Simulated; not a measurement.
**HgF, one cell by several methods**

```
Hg F
1.0
    -1.82948    1.82948    5.52275
     1.82948   -1.82948    5.52275
     1.82948    1.82948   -5.52275
Hg F
2 2
Direct
  0.88452 0.88452 0.00000
  0.11548 0.11548 0.00000
  0.68815 0.68815 0.00000
  0.31185 0.31185 0.00000
```

Atom numbers follow the list: Hg1, Hg2, F3, F4.

Conventional cell: a = 3.659 Å, b = 3.659 Å, c = 11.045 Å, α = 90.00°, β = 90.00°, γ = 90.00°. Hg (atom 1) has 1 F at 2.17 Å as nearest neighbours. Around F (atom 3) lie 1 Hg at 2.17 Å.

The cell is the one relaxed in the Materials Project (mp-706), not relaxed further here; entries there can be hypothetical.

No spin–orbit coupling, which matters for the heavy atoms here.

Methods: DFT, PBE, PAW with the program's default frozen-core files, scalar-relativistic; DFT, PBE, all-electron LAPW, scalar-relativistic.

For PAW: a Γ-centred 12×12×12 k mesh, Fermi–Dirac smearing of 0.02 eV, cutoff 420 eV, no spin polarisation. LAPW targets a basis error of 1 meV/atom. The runs share mesh, smearing and spin set-up. Plane-wave (PAW) pressures include the program's estimate of the Pulay term.

Stress and pressure are positive in compression.

Levels count from the top of the valence band.

PAW results:

```csv
quantity,PAW
pressure (GPa),2.90
stress xx (GPa),3.16
stress zz (GPa),2.40
"force on Hg1, z (eV/Å)",0.048
"force on F3, z (eV/Å)",-0.020
band gap (eV),1.442
highest filled level at P (eV),-0.011
lowest empty level at P (eV),4.373
highest filled level at M (eV),-1.003
lowest empty level at M (eV),1.442
highest filled level at Γ (eV),-2.090
lowest empty level at Γ (eV),3.705
```

What does all-electron LAPW give for the same quantities?


```tsv
quantity	LAPW
pressure (GPa)	2.91
stress xx (GPa)	3.15
stress zz (GPa)	2.42
force on Hg1, z (eV/Å)	0.045
force on F3, z (eV/Å)	-0.024
band gap (eV)	1.443
highest filled level at P (eV)	-0.011
lowest empty level at P (eV)	4.375
highest filled level at M (eV)	-1.002
lowest empty level at M (eV)	1.443
highest filled level at Γ (eV)	-2.088
lowest empty level at Γ (eV)	3.706
```

Timing: of two timed runs behind this (inputs of 4 atoms), the shorter took 81 s of wall time and the longer 5.9 min, on one thread (processor not recorded). Launch command: `dft run input.yaml --threads 1 --pin off --max-ram 4096MiB --backend cpu --events-out ev --progress --plain --runs-dir out`. The program was a development build.
